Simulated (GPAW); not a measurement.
# Nb (Im-3m) in GPAW: settings compared

One crystal, Nb, is run at these levels: C09-vdW, PBEsol+D3, PBE, r2SCAN+U, BLYP; tasks: band structure, equation of state.

Program: GPAW 26.7.0. These are calculated values, not measurements. Logs are shortened: lines on timing, memory, paths and dates and some standing lists are left out, and cuts for length are marked. The log counts tension as positive stress, the text compression.

**Experimental background.**

From “Pressure effects on the electronic structure and superconductivity of (TaNb)0.67(HfZrTi)0.33 high entropy alloy”, 2019, arxiv:1910.08312, for a bulk crystal of Nb: bulk modulus 169 GPa.

How close the calculation comes is told below.

## Step 1: The crystal as given

Symmetry: Im-3m, No. 229, cubic system. The conventional cell has a = 3.328 Å, b = 3.328 Å, c = 3.328 Å, α = 90.00°, β = 90.00°, γ = 90.00°. Nb (site symmetry m-3m) has 8 Nb at 2.88 Å as nearest neighbours.

## Step 2: Band structure, C09-vdW, spin-orbit coupling, no magnetisation

The input, run.py:

```python
import numpy as np
from ase import Atoms
from ase.dft.bandgap import bandgap
from ase.io import write
from gpaw import GPAW, PW
from gpaw.spinorbit import soc_eigenstates

atoms = Atoms(['Nb'],
              cell=[[-1.66395, 1.66395, 1.66395],
                    [1.66395, -1.66395, 1.66395],
                    [1.66395, 1.66395, -1.66395]],
              scaled_positions=[[0.0, 0.0, 0.0]],
              pbc=True)

calc = GPAW(mode=PW(600),
            xc={'name': 'C09-vdW', 'backend': 'libvdwxc'},
            kpts={'size': (11, 11, 11), 'gamma': True},
            occupations={'name': 'fermi-dirac', 'width': 0.05},
            nbands=15,
            convergence={'density': 1e-05, 'energy': 1e-05},
            maxiter=150,
            txt='gpaw.txt')
atoms.calc = calc
energy = atoms.get_potential_energy()
forces = atoms.get_forces()
calc.write('gs.gpw')
write('result.traj', atoms)
print(f'Energy: {energy:.6f} eV')
print('Forces (eV/A):')
print(forces.round(4))
print('Fermi level:', round(calc.get_fermi_level(), 4), 'eV')
print(f'Gap: {bandgap(calc)[0]:.4f} eV, direct: {bandgap(calc, direct=True)[0]:.4f} eV')

path = atoms.cell.bandpath('GHNGPH,PN', npoints=80, eps=1e-4)
bs_calc = calc.fixed_density(kpts=path, symmetry='off', nbands=23,
                             convergence={'bands': 'CBM+6.0', 'eigenstates': 1e-6}, txt='bands.txt')
bs = bs_calc.band_structure()
bs.write('bs.json')
print(f'Gap on the path: {bandgap(bs_calc)[0]:.4f} eV')

soc = soc_eigenstates(bs_calc, theta=0, phi=0)
np.savetxt('soc_bands.dat', soc.eigenvalues(), fmt='%.4f')
mesh = soc_eigenstates('gs.gpw', theta=0, phi=0)
np.savetxt('soc_mesh.dat', mesh.eigenvalues(), fmt='%.4f')
print('Fermi level with spin-orbit coupling:', round(mesh.fermi_level, 4), 'eV')
```

Potentials or basis: GPAW PAW data sets (gpaw-data 1.2.1), pw.

The run is started by

```console
OMP_NUM_THREADS=1 python run.py
```

gpaw.txt:

```text
__  _  _
 | _ |_)|_||  |
 |__||  | ||/\| - 26.7.0

Input parameters:
  mode=PW(ecut=600.0),
  convergence={'density': 1e-05, 'energy': 1e-05},
  kpts=MonkhorstPack(size=(11, 11, 11), gamma=True),
  maxiter=150,
  nbands=15,
  occupations=Occupations(name='fermi-dirac', width=0.05),
  xc=XC(name='C09-vdW', backend='libvdwxc')

Diagonalizing LCAO Hamiltonian
Converting LCAO to pw mode

       Nb

Atoms  # Å, Bohr magnetons
|   | symbol |        x |        y |        z |    initial magnetic moments |
|---|--------|----------|----------|----------|-----------------------------|
| 0 |     Nb | 0.000000 | 0.000000 | 0.000000 | ( 0.0000,  0.0000,  0.0000) |

Unit cell  # Å
| periodic |         x |         y |         z |  lengths |     angles |
|----------|-----------|-----------|-----------|----------|------------|
|      yes | -1.663950 |  1.663950 |  1.663950 | 2.882046 | 109.471221 |
|      yes |  1.663950 | -1.663950 |  1.663950 | 2.882046 | 109.471221 |
|      yes |  1.663950 |  1.663950 | -1.663950 | 2.882046 | 109.471221 |

Number of symmetries: 48
Symmetry operations  # r_c * U_cc + t_c -> r_c
|    | kind |            matrix            |
|----|------|------------------------------|
|  0 |  σ   |  1, 1, 1,  0, 0,-1,  0,-1, 0 |
|  1 |  C4  |  1, 1, 1,  0, 0,-1, -1, 0, 0 |
|  2 |  C2  |  1, 1, 1,  0,-1, 0,  0, 0,-1 |
|  3 |  S6  |  1, 1, 1,  0,-1, 0, -1, 0, 0 |
|  4 |  S6  |  1, 1, 1, -1, 0, 0,  0, 0,-1 |
|  5 |  C4  |  1, 1, 1, -1, 0, 0,  0,-1, 0 |
|  6 |  E   |  1, 0, 0,  0, 1, 0,  0, 0, 1 |
|  7 |  σ   |  1, 0, 0,  0, 1, 0, -1,-1,-1 |
|  8 |  σ   |  1, 0, 0,  0, 0, 1,  0, 1, 0 |
|  9 |  C3  |  1, 0, 0,  0, 0, 1, -1,-1,-1 |
| 10 |  C3  |  1, 0, 0, -1,-1,-1,  0, 1, 0 |
| 11 |  σ   |  1, 0, 0, -1,-1,-1,  0, 0, 1 |
| 12 |  σ   |  0, 1, 0,  1, 0, 0,  0, 0, 1 |
| 13 |  C2  |  0, 1, 0,  1, 0, 0, -1,-1,-1 |
| 14 |  C3  |  0, 1, 0,  0, 0, 1,  1, 0, 0 |
| 15 |  S4  |  0, 1, 0,  0, 0, 1, -1,-1,-1 |
| 16 |  S4  |  0, 1, 0, -1,-1,-1,  1, 0, 0 |
| 17 |  C3  |  0, 1, 0, -1,-1,-1,  0, 0, 1 |
| 18 |  C3  |  0, 0, 1,  1, 0, 0,  0, 1, 0 |
| 19 |  S4  |  0, 0, 1,  1, 0, 0, -1,-1,-1 |
| 20 |  σ   |  0, 0, 1,  0, 1, 0,  1, 0, 0 |
| 21 |  C3  |  0, 0, 1,  0, 1, 0, -1,-1,-1 |
| 22 |  C2  |  0, 0, 1, -1,-1,-1,  1, 0, 0 |
| 23 |  S4  |  0, 0, 1, -1,-1,-1,  0, 1, 0 |
| 24 |  C4  |  0, 0,-1,  1, 1, 1,  0,-1, 0 |
| 25 |  σ   |  0, 0,-1,  1, 1, 1, -1, 0, 0 |
| 26 |  S6  |  0, 0,-1,  0,-1, 0,  1, 1, 1 |
| 27 |  C2  |  0, 0,-1,  0,-1, 0, -1, 0, 0 |
| 28 |  C4  |  0, 0,-1, -1, 0, 0,  1, 1, 1 |
| 29 |  S6  |  0, 0,-1, -1, 0, 0,  0,-1, 0 |
| 30 |  S6  |  0,-1, 0,  1, 1, 1,  0, 0,-1 |
| 31 |  C4  |  0,-1, 0,  1, 1, 1, -1, 0, 0 |
| 32 |  C4  |  0,-1, 0,  0, 0,-1,  1, 1, 1 |
| 33 |  S6  |  0,-1, 0,  0, 0,-1, -1, 0, 0 |
| 34 |  σ   |  0,-1, 0, -1, 0, 0,  1, 1, 1 |
| 35 |  C2  |  0,-1, 0, -1, 0, 0,  0, 0,-1 |
| 36 |  C2  | -1, 0, 0,  1, 1, 1,  0, 0,-1 |
| 37 |  S6  | -1, 0, 0,  1, 1, 1,  0,-1, 0 |
| 38 |  S6  | -1, 0, 0,  0, 0,-1,  1, 1, 1 |
| 39 |  C2  | -1, 0, 0,  0, 0,-1,  0,-1, 0 |
| 40 |  C2  | -1, 0, 0,  0,-1, 0,  1, 1, 1 |
| 41 |  i   | -1, 0, 0,  0,-1, 0,  0, 0,-1 |
| 42 |  S4  | -1,-1,-1,  1, 0, 0,  0, 1, 0 |
| 43 |  C3  | -1,-1,-1,  1, 0, 0,  0, 0, 1 |
| 44 |  C3  | -1,-1,-1,  0, 1, 0,  1, 0, 0 |
| 45 |  σ   | -1,-1,-1,  0, 1, 0,  0, 0, 1 |
| 46 |  S4  | -1,-1,-1,  0, 0, 1,  1, 0, 0 |
| 47 |  C2  | -1,-1,-1,  0, 0, 1,  0, 1, 0 |

BZ-sampling:
  Number of BZ points: 1331
  Number of IBZ points: 56

  Monkhorst-Pack size: [11, 11, 11]
  Monkhorst-Pack shift: [0, 0, 0]

K-points  # in reciprocal-cell coordinates
|     |                                coordinates |     weight |
|-----|--------------------------------------------|------------|
|   0 | (  0.00000000,   0.00000000,   0.00000000) | 0.00075131 |
|   1 | (  0.09090909,   0.00000000,   0.00000000) | 0.00901578 |
|   2 | (  0.09090909,   0.09090909,  -0.09090909) | 0.00450789 |
|   3 | (  0.18181818,   0.00000000,  -0.09090909) | 0.01803156 |
|   4 | (  0.18181818,   0.00000000,   0.00000000) | 0.00901578 |
|   5 | (  0.18181818,   0.09090909,  -0.09090909) | 0.01803156 |
|   6 | (  0.18181818,   0.18181818,  -0.18181818) | 0.00450789 |
|   7 | (  0.27272727,  -0.09090909,  -0.09090909) | 0.00601052 |
|   8 | (  0.27272727,   0.00000000,  -0.09090909) | 0.03606311 |
|   9 | (  0.27272727,   0.00000000,   0.00000000) | 0.00901578 |
| ... |                                            |            |
|  55 | (  0.45454545,   0.45454545,   0.45454545) | 0.00601052 |

Plane wave coefficients: 629
Cutoff: 600.0 eV

Spin-components: 1 (collinear spins)
Bands:           15
Projectors:      6
Spin-degeneracy: 2
Datatype:        complex128

Parallelization:
  kpt:    1
  domain: 1
  band:   1

Density:
  Valence electrons: 13.0
  Components: 1
  Grid points: [18 18 18]
  Charge: 0.0  # |e|

Potential:
  Grid points: [18 18 18]

species:
  Nb:
    name:    Niobium
    Z:       41.0
    valence: 13
    core:    28
    charge:  0.0  # [|e|]
    compensation charges:
      type: gauss
      rc: 0.40  # [Å]
      lmax: 2
    cutoffs:
      filter: 2.35  # [Å]
      core: 1.51  # [Å]
    projectors
    | kind |    occ | energy [eV] | rcut [Å] |
    |------|--------|-------------|----------|
    |   4s |  2.000 |     -58.361 |    1.323 |
    |   5s |  1.000 |      -3.980 |    1.323 |
    |   4p |  6.000 |     -34.526 |    1.323 |
    |   5p |  0.000 |      -1.111 |    1.323 |
    |   4d |  4.000 |      -3.041 |    1.244 |
    |    d |        |      24.171 |    1.244 |

    Using partial waves for Nb as LCAO basis

Reference energy: -103906.147789  # eV

eigensolver:
  PPCG
  Converge bands: occupied
  niter=2

density mixing:
  MSR1-Mixer
  Pratt-step length: 0.05
  Maximum mixing coefficient: 0.75
  Old densities: 10
  SVD Regularization: 0.005
  Good broyden scale: 1.0
  Trust region scale: 1.0
  Backstep threshold: 4.0
  History deletion threshold: 6.0
  Fourier metric: weight=20.0, sigma=0.015

occupation numbers:
  Fermi-Dirac:
    width: 0.0500  # eV

poisson solver:
  ecut: 4800.0  # eV

xc functional:
  name: vdW-C09 with libvdwxc
  Mode: serial
  Semilocal: GGA_X_C09X+LDA_C_PW with 2 nearest neighbor stencil
  Corresponding non-local functional: vdW-DF
  Local blocksize: 36 x 36 x 36
  PAW datasets: PBE

convergence criteria:
[... 6 lines left out ...]
|iter     | |      energy | eigst |  dens |
|---------|-|-------------|-------|-------|
|iter:   1| |   28.757493 | -0.02 |       |
|iter:   2| |   28.865382 | -2.65 | -1.02 |
|iter:   3| |   29.385483 | -1.52 | -1.05 |
|iter:   4| |   29.386035 | -3.11 | -1.81 |
|iter:   5| |   29.385383 | -4.08 | -2.15 |
|iter:   6| |   29.385380 | -5.95 | -3.39 |
|iter:   7| |   29.385377c| -7.00 | -3.83 |
|iter:   8| |   29.385377c| -8.55c| -5.17c|

Converged in 8 steps
Energy contributions relative to reference atoms: (reference = -103906.147789)

Energy contributions:
  Kinetic:          -0.421117
  Coulomb:          -4.292274
  Zero:             -0.054639
  External:          0.000000
  Xc:               34.160790
  Entropy:          -0.014766
  Spinorbit:         0.000000
  ----------------------------
  Free energy:      29.377994
  Extrapolated:     29.385377

dipole moment: (-6.086590, -6.086590, -6.086590)  # |e|*Ang

Fermi level: 10.880
Eigenvalues  # (at kpt = [0.000, 0.000, 0.000])
| band index |      eig [eV] | occ [0-2] |
|------------|---------------|-----------|
|          0 |       -43.461 |     2.000 |
|          1 |       -18.903 |     2.000 |
|          2 |       -18.903 |     2.000 |
|          3 |       -18.903 |     2.000 |
|          4 |         5.071 |     2.000 |
|          5 |        11.279 |     0.001 |
|          6 |        11.279 |     0.001 |
|          7 |        11.279 |     0.001 |
|          8 |        14.087 |     0.000 |
|          9 |        14.087 |     0.000 |
|         10 |        25.343 |     0.000 |
|         11 |        25.343 |     0.000 |
|         12 |        25.343 |     0.000 |
|        ... |               |           |
|         14 |        35.541 |     0.000 |

No gap
No difference between direct/indirect transitions

Forces  # eV/Ang
|       x |        y |       z |
|---------|----------|---------|
| 0.00000 | -0.00000 | 0.00000 |  # Nb   0

# Writing to gs.gpw (mode='')
```

Run time: 25 s. Hardware: 1 thread of Arm Neoverse V1, shared host; peak memory 0.24 GiB.

Results:

- Free energy: 29.3780 eV
- Band gap along the path: none (metal or under the smearing width)

Levels at the corners of the path, in eV from the Fermi level:
| point | band 8 | band 9 | band 10 | band 11 | band 12 | band 13 | band 14 | band 15 | band 16 | band 17 |
| --- | --- | --- | --- | --- | --- | --- | --- | --- | --- | --- |
| Γ | -29.02 | -5.81 | -5.81 | 0.36 | 0.36 | 0.36 | 0.36 | 0.47 | 0.47 | 3.21 |
| H | -29.93 | -3.54 | -3.54 | -3.54 | -3.54 | 5.40 | 5.40 | 5.40 | 5.40 | 5.56 |
| N | -29.20 | -3.56 | -3.56 | -1.55 | -1.55 | 2.22 | 2.22 | 3.22 | 3.22 | 3.88 |
| Γ | -29.02 | -5.81 | -5.81 | 0.36 | 0.36 | 0.36 | 0.36 | 0.47 | 0.47 | 3.21 |
| P | -29.69 | -1.14 | -1.14 | -0.99 | -0.99 | -0.99 | -0.99 | 4.01 | 4.01 | 4.01 |
| H | -29.93 | -3.54 | -3.54 | -3.54 | -3.54 | 5.40 | 5.40 | 5.40 | 5.40 | 5.56 |
| P | -29.69 | -1.14 | -1.14 | -0.99 | -0.99 | -0.99 | -0.99 | 4.01 | 4.01 | 4.01 |
| N | -29.20 | -3.56 | -3.56 | -1.55 | -1.55 | 2.22 | 2.22 | 3.22 | 3.22 | 3.88 |

Caveat: spin-orbit coupling was added after a scalar SCF, so levels and gaps hold it while energy, forces, pressure and moments don't; this program's spin-orbit splittings come out too wide for heavy elements; the PAW data sets were made with another functional, which shifts forces and pressure a little.

## Step 3: Equation of state, PBEsol+D3

The input, run.py:

```python
from ase.calculators.mixing import SumCalculator
from ase.eos import EquationOfState
from ase.io import Trajectory, read
from ase.units import GPa
from dftd3.ase import DFTD3
from gpaw import GPAW, PW, setup_paths

setup_paths.insert(0, '.')

atoms = read('Nb.cif')

traj = Trajectory('eos.traj', 'w')
volumes, energies = [], []
for x in [0.94, 0.96, 0.98, 1.0, 1.02, 1.04, 1.06]:
    a = atoms.copy()
    a.set_cell(atoms.cell * x**(1 / 3), scale_atoms=True)
    calc = GPAW(mode=PW(600),
                xc='PBEsol',
                kpts={'size': (11, 11, 11), 'gamma': True},
                occupations={'name': 'fermi-dirac', 'width': 0.05},
                nbands=15,
                convergence={'density': 1e-05, 'energy': 1e-05},
                maxiter=150,
                txt=f'eos-{x:.2f}.txt')
    a.calc = SumCalculator([calc, DFTD3(method='pbesol', damping='d3zero')])
    energies.append(a.get_potential_energy())
    volumes.append(a.get_volume())
    p = -a.get_stress()[:3].mean() / GPa
    calc.write(f'eos-{x:.2f}.gpw')
    traj.write(a)
    print(f'{x:.2f} {volumes[-1]:10.4f} A^3 {energies[-1]:14.6f} eV {p:9.3f} GPa', flush=True)

v0, e0, B = EquationOfState(volumes, energies, eos='birchmurnaghan').fit()
print(f'V0 = {v0:.4f} A^3, E0 = {e0:.6f} eV, B0 = {B / GPa:.2f} GPa')
```

The input, Nb.cif:

```cif
data_Nb
_cell_length_a 2.88204594
_cell_length_b 2.88204594
_cell_length_c 2.88204594
_cell_angle_alpha 109.47122063
_cell_angle_beta 109.47122063
_cell_angle_gamma 109.47122063
_space_group_name_H-M_alt 'P1'
_space_group_name_Hall 'P 1'
_space_group_IT_number 1
loop_
_space_group_symop_operation_xyz
'x,y,z'
loop_
_atom_site_label
_atom_site_type_symbol
_atom_site_symmetry_multiplicity
_atom_site_Wyckoff_symbol
_atom_site_fract_x
_atom_site_fract_y
_atom_site_fract_z
_atom_site_occupancy
Nb1 Nb 1 a 0.0000000000 0.0000000000 0.0000000000 1
```

Potentials or basis: PAW data sets generated in the run's folder for this functional, pw.

The run is started by

```console
gpaw-setup -f PBEsol Nb
OMP_NUM_THREADS=1 python run.py
```

It took 84 s on 1 thread of Arm Neoverse V1, shared host; peak memory 0.2 GiB.

Results (log left out):

| Item | Value |
| --- | --- |
| Equilibrium volume | 16.97 Å³/atom (rough: see the caveat) |
| Bulk modulus | 188 GPa (rough) |

Energy against volume, from the lowest point:
| volume (Å³/atom) | energy (meV/atom) |
| --- | --- |
| 17.322 | 0.00 |
| 17.691 | 12.85 |
| 18.060 | 33.42 |
| 18.428 | 61.03 |
| 18.797 | 95.11 |
| 19.165 | 135.00 |
| 19.534 | 180.11 |

Caveat: the minimum lies near or beyond the end of the volumes run.

(Part 1 of 2 ends here.)
